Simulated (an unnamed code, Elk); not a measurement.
Deep levels in Ru

```
CELL_PARAMETERS angstrom
2.70580 0.00000 0.00000
-1.35290 2.34329 0.00000
0.00000 0.00000 4.28190
ATOMIC_POSITIONS crystal
Ru 0.33333 0.66667 0.25000
Ru 0.66667 0.33333 0.75000
```

Atoms are numbered in the order listed.

Conventional cell: a = 2.706 Å, b = 2.706 Å, c = 4.282 Å, α = 90.00°, β = 90.00°, γ = 120.00°. Ru (atom 1) has 12 Ru at 2.65 to 2.71 Å as nearest neighbours.

The cell is COD entry 9017842, as deposited and not checked against the literature; nothing was relaxed.

All numbers below come from DFT, PBE, all-electron APW+lo, Dirac cores, scalar-relativistic bands in Elk 11.2.3 with local patches.

Numerical set-up: a Γ-centred 14×14×8 k mesh, Fermi–Dirac smearing of 0.0272 eV, R·Kmax = 8 on the mean sphere radius, lmax = 10, no spin polarisation; the unnamed code's LAPW agrees with Elk's plain run of this crystal in finding no gap (where the two part, Elk's levels and gaps are left out).

Levels are Kohn–Sham eigenvalues in eV below the Fermi level. Cores are solved by the Dirac equation on point nuclei, without Breit or QED terms; the bands are scalar-relativistic. These are initial-state values: measured binding energies are usually larger (except deep s levels of the heaviest atoms), while splittings and shifts carry over better.

List the core levels of Ru1.

1s 21923.2, 2s 3148.9, 2p1/2 2909.3, 2p3/2 2778.4, 3s 551.96, 3p1/2 459.03, 3p3/2 436.82, 3d3/2 272.41, 3d5/2 268.08.

What are the spin–orbit splittings of the core shells of Ru1?

2p 130.9 eV, 3p 22.2 eV, 3d 4.3 eV.

Shifts from these values (positive: deeper below the Fermi level) under changes of the run:

```tsv
change	Ru1 1s (eV)	Ru1 3d5/2 (eV)
volume scaled by 0.97	-0.01	+0.01
functional PBEsol	?	+0.02
volume scaled by 1.03	+0.01	-0.01
functional revPBE	?	-0.02
volume scaled by 0.96	-0.02	+0.01
volume scaled by 0.99	0.00	0.00
volume scaled by 1.02	+0.01	0.00
volume scaled by 1.06	+0.01	-0.02
volume scaled by 0.94	-0.03	+0.01
volume scaled by 0.98	-0.01	0.00
volume scaled by 1.01	0.00	0.00
volume scaled by 1.04	+0.01	-0.01
```

Give the missing entry: row "functional revPBE", column "Ru1 1s (eV)".

+1.01.

Fill in "Ru1 1s (eV)" for the row "functional PBEsol".

-13.07.

Wall-clock times with 2 atoms in the input: unnamed code, 34 s. They ran on one thread of various Arm Neoverse and Intel Xeon processors (where recorded). Each time covers all that its run computed. Some hosts were shared, so the times are rough. The unnamed code was a development build.
